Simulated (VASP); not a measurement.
# AlPt (P2_13) in VASP: notebook, part 2 of 2

VASP 6.6.1. The steps go on from the part before.

## Step 3: Single point, PBEsol+U

File INCAR:

```
SYSTEM = AlPt
PREC = Accurate
ENCUT = 520
EDIFF = 1E-6
ISMEAR = -1
SIGMA = 0.05
LREAL = .False.
LASPH = .True.
NELM = 60
ALGO = Fast
ISIF = 2
LWAVE = .False.
LCHARG = .False.
LMAXMIX = 4
LDAU = .True.
LDAUTYPE = 2
LDAUL = 2 -1
LDAUU = 4 0
LDAUJ = 0 0
LDAUPRINT = 1
GGA = PS
NBANDS = 36
```

File KPOINTS:

```
Automatic mesh
0
Gamma
  5 5 5
  0 0 0
```

File POSCAR:

```
AlPt
1.0
    4.8789320700      0.0000000000      0.0000000000
    0.0000000000      4.8789320700      0.0000000000
    0.0000000000      0.0000000000      4.8789320700
Pt Al
4 4
Direct
    0.8449369400      0.6550630600      0.3449369400
    0.6550630600      0.3449369400      0.8449369400
    0.3449369400      0.8449369400      0.6550630600
    0.1550630600      0.1550630600      0.1550630600
    0.1559679000      0.3440321000      0.6559679000
    0.3440321000      0.6559679000      0.1559679000
    0.6559679000      0.1559679000      0.3440321000
    0.8440321000      0.8440321000      0.8440321000
```

Potentials or basis: VASP PAW PBE potentials, release 64 (Pt, Al).

Command:

```
$ cat potpaw_PBE.64/Pt/POTCAR potpaw_PBE.64/Al/POTCAR > POTCAR
$ mpirun -np 1 vasp_std > vasp.out
```

OUTCAR:

```text
SYSTEM = AlPt
   PREC = Accurate
   ENCUT = 520
   EDIFF = 1E-6
   ISMEAR = -1
   LREAL = .False.
   LASPH = .True.
   NELM = 60
   ISIF = 2
   GGA = PS

 ion  position               nearest neighbor table
   1  0.845  0.655  0.345-   6 2.60   7 2.60   8 2.60   7 2.61   8 2.61   6 2.61   5 2.63   2 3.02
                             2 3.02   3 3.02   4 3.02   3 3.02   4 3.02
   2  0.655  0.345  0.845-   5 2.60   7 2.60   8 2.60   5 2.61   7 2.61   8 2.61   6 2.63   1 3.02
                             1 3.02   3 3.02   3 3.02   4 3.02   4 3.02
   3  0.345  0.845  0.655-   5 2.60   6 2.60   8 2.60   6 2.61   5 2.61   8 2.61   7 2.63   1 3.02
                             4 3.02   2 3.02   2 3.02   1 3.02   4 3.02
   4  0.155  0.155  0.155-   5 2.60   6 2.60   7 2.60   7 2.61   6 2.61   5 2.61   8 2.63   2 3.02
                             3 3.02   1 3.02   3 3.02   1 3.02   2 3.02
   5  0.156  0.344  0.656-   2 2.60   3 2.60   4 2.60   3 2.61   4 2.61   2 2.61   1 2.63   8 3.02
                             6 3.02   6 3.02   8 3.02   7 3.02   7 3.02
   6  0.344  0.656  0.156-   1 2.60   3 2.60   4 2.60   1 2.61   3 2.61   4 2.61   2 2.63   8 3.02
                             5 3.02   5 3.02   7 3.02   7 3.02   8 3.02
   7  0.656  0.156  0.344-   1 2.60   2 2.60   4 2.60   2 2.61   1 2.61   4 2.61   3 2.63   8 3.02
[... 336 lines left out ...]
      4       2.8641      2.00000
      5       4.2766      2.00000
      6       4.2766      2.00000
[... 418 lines left out ...]
     35      17.3579      0.00000
     36      17.5645      0.00000

------------------------ aborting loop because EDIFF is reached ----------------------------------------

  FORCE on cell =-STRESS in cart. coord.  units (eV):
  Direction    XX          YY          ZZ          XY          YZ          ZX
  --------------------------------------------------------------------------------------
  -------------------------------------------------------------------------------------
  Total       -5.3080804     -5.3080804     -5.3080804     -0.0000000     -0.0000000     -0.0000000
  in kB      -73.2274242    -73.2274242    -73.2274242     -0.0000000     -0.0000000     -0.0000000
  external PRESSURE =     -73.2274242 kB  Pullay stress =       0.0000000 kB

 VOLUME and BASIS-vectors are now :
 -----------------------------------------------------------------------------
  energy-cutoff  :      520.00
  volume of cell :      116.14
      direct lattice vectors                 reciprocal lattice vectors
     4.878932070  0.000000000  0.000000000     0.204962886  0.000000000  0.000000000
     0.000000000  4.878932070  0.000000000     0.000000000  0.204962886  0.000000000
     0.000000000  0.000000000  4.878932070     0.000000000  0.000000000  0.204962886

 POSITION                                       TOTAL-FORCE (eV/Angst)
 -----------------------------------------------------------------------------------
      4.12239      3.19601      1.68292         0.031018     -0.031018      0.031018
      3.19601      1.68292      4.12239        -0.031018      0.031018      0.031018
      1.68292      4.12239      3.19601         0.031018      0.031018     -0.031018
      0.75654      0.75654      0.75654        -0.031018     -0.031018     -0.031018
      0.76096      1.67851      3.20042         0.037754     -0.037754      0.037754
      1.67851      3.20042      0.76096        -0.037754      0.037754      0.037754
      3.20042      0.76096      1.67851         0.037754      0.037754     -0.037754
      4.11798      4.11798      4.11798        -0.037754     -0.037754     -0.037754
 -----------------------------------------------------------------------------------
    total drift:                                0.000000      0.000000      0.000000

  FREE ENERGIE OF THE ION-ELECTRON SYSTEM (eV)
  ---------------------------------------------------
  free  energy   TOTEN  =       -42.0142821333 eV

  energy  without entropy=      -41.9974319069  energy(sigma->0) =      -42.00585702
```

OSZICAR:

```text
N       E                     dE             d eps       ncg     rms          rms(c)
DAV:   1     0.250360015617E+03    0.25036E+03   -0.24049E+04   792   0.132E+03
DAV:   2    -0.330361111576E+02   -0.28340E+03   -0.26783E+03   860   0.255E+02
DAV:   3    -0.436016591276E+02   -0.10566E+02   -0.10391E+02   956   0.454E+01
DAV:   4    -0.437098803505E+02   -0.10822E+00   -0.10810E+00   920   0.501E+00
DAV:   5    -0.437109358267E+02   -0.10555E-02   -0.10554E-02   912   0.555E-01    0.257E+01
RMM:   6    -0.422212239402E+02    0.14897E+01   -0.48418E+00   793   0.103E+01    0.895E+00
RMM:   7    -0.420540298066E+02    0.16719E+00   -0.31613E-01   804   0.236E+00    0.442E+00
RMM:   8    -0.420132847086E+02    0.40745E-01   -0.11410E-01   821   0.132E+00    0.415E-01
RMM:   9    -0.420141404521E+02   -0.85574E-03   -0.11587E-02   884   0.455E-01    0.223E-01
RMM:  10    -0.420142634944E+02   -0.12304E-03   -0.20993E-03   908   0.228E-01    0.548E-02
RMM:  11    -0.420142787159E+02   -0.15221E-04   -0.41467E-04   898   0.970E-02    0.319E-02
RMM:  12    -0.420142808762E+02   -0.21603E-05   -0.10749E-04   909   0.495E-02    0.901E-03
RMM:  13    -0.420142822985E+02   -0.14223E-05   -0.33434E-05   908   0.282E-02    0.122E-02
RMM:  14    -0.420142821333E+02    0.16517E-06   -0.75095E-06   757   0.125E-02
   1 F= -.42014282E+02 E0= -.42005857E+02  d E =-.168502E-01
```

stdout:

```text
POSCAR found type information on POSCAR PtAl
 POSCAR found :  2 types and       8 ions
 scaLAPACK will be used
 -----------------------------------------------------------------------------
|                                                                             |
|                                                                             |
|     You enforced a specific xc type in the INCAR file but a different       |
|     I HOPE YOU KNOW WHAT YOU ARE DOING!                                     |
|                                                                             |
 -----------------------------------------------------------------------------

 LDA part: xc-table for (Slater+PW92), standard interpolation
 POSCAR, INCAR and KPOINTS ok, starting setup
 FFT: planning ... GRIDC
 FFT: planning ... GRID_SOFT
 FFT: planning ... GRID
 WAVECAR not read
 entering main loop
```

Wall time 64 s (1 thread of AMD EPYC 7R43 (Zen 3), shared host); peak memory 0.18 GiB.

What came out:

```
Free energy            : -42.0143 eV
Pressure               : -7.3 GPa
Largest force          : 0.065 eV/Å
Band gap on the k mesh : none (metal or under the smearing width)
```

Forces in eV/Å, atoms in the order of the input:
```
Pt   0.031 -0.031  0.031
Pt  -0.031  0.031  0.031
Pt   0.031  0.031 -0.031
Pt  -0.031 -0.031 -0.031
Al   0.038 -0.038  0.038
Al  -0.038  0.038  0.038
Al   0.038  0.038 -0.038
Al  -0.038 -0.038 -0.038
```

Levels at points of the mesh, in eV from the Fermi level:
```
           k point  band 23  band 24  band 25  band 26  band 27  band 28  band 29  band 30
(0.00, 0.00, 0.00)    -1.93    -1.93    -0.44    -0.44    -0.44     4.21     4.21     4.21
```

Eigenvalues of the final occupation matrices:
| site | spin | trace | eigenvalues |
| --- | --- | --- | --- |
| site 1 d | 1 | 4.31 | 0.85 0.85 0.86 0.87 0.87 |
| site 1 d | 2 | 4.31 | 0.85 0.85 0.86 0.87 0.87 |
| site 2 d | 1 | 4.31 | 0.85 0.85 0.86 0.87 0.87 |
| site 2 d | 2 | 4.31 | 0.85 0.85 0.86 0.87 0.87 |
| site 3 d | 1 | 4.31 | 0.85 0.85 0.86 0.87 0.87 |
| site 3 d | 2 | 4.31 | 0.85 0.85 0.86 0.87 0.87 |
| site 4 d | 1 | 4.31 | 0.85 0.85 0.86 0.87 0.87 |
| site 4 d | 2 | 4.31 | 0.85 0.85 0.86 0.87 0.87 |

Caveat: the PAW data sets were made with another functional, which shifts forces and pressure a little; U without spin polarisation on a metal has little footing; the U is typed as a test and isn't derived for this compound. The run has no spin-orbit coupling, so splittings on Pt are missing.
